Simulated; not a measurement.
Crystal: YSb.

```xyz
2
Lattice="0.0000 3.0950 3.0950 3.0950 0.0000 3.0950 3.0950 3.0950 0.0000" Properties=species:S:1:pos:R:3 pbc="T T T"
Sb    0.0000    0.0000    0.0000
Y     3.0950    3.0950    3.0950
```

- Program: an electronic-structure code
- Task: relaxation of cell and atoms
- Functional: BLYP
- Dispersion: D3(BJ)
- Potentials or basis: built-in PAW
- Cutoff: 420 eV (not typed: the program's choice for these potentials)
- k mesh: 8 × 8 × 8
- Occupations: fermi-dirac, width 0.05 eV
- Spin: no spin polarisation

At the start: volume 29.65 Å³/atom.

Task: How do energy, volume and symmetry change on relaxing?

Result: It ends after 5 steps and the volume is 28.58 Å³/atom (-3.6 %); space group Fm-3m (No. 225, to 0.05 Å).

Step by step:
```csv
step,energy change (eV),largest force (eV/Å),volume (Å³)
1,0.0000,0.0000,59.29
2,-0.0059,0.0000,55.54
3,-0.0157,0.0000,57.26
4,-0.0158,0.0000,57.17
5,-0.0155,0.0000,57.17
```

Final structure:
```xyz
2
Lattice="0.0000 3.0576 3.0576 3.0576 0.0000 3.0576 3.0576 3.0576 0.0000" Properties=species:S:1:pos:R:3 pbc="T T T"
Sb    0.0000    0.0000    0.0000
Y     3.0576    3.0576    3.0576
```

Caveat: the plane-wave basis is chosen anew once the cell has moved, so the energies of steps on either side of that aren't comparable; pairwise dispersion overbinds metals, which lowers pressure and volume; the PAW data sets come from PBE, with cores solved anew for the run's functional, which leaves a small shift of forces and pressure.

Timing: the BLYP+D3(BJ) cell relaxation behind this (2 atoms in its input) took 4.8 s of wall time on 2 threads of Arm Neoverse V1, with a peak memory of 0.35 GiB. Command: `dft run input.yaml --threads 2 --pin off --max-ram 5632MiB --backend cpu --events-out ev --progress --plain --runs-dir out`. The host was shared, so the time is rough. The program was a development build.
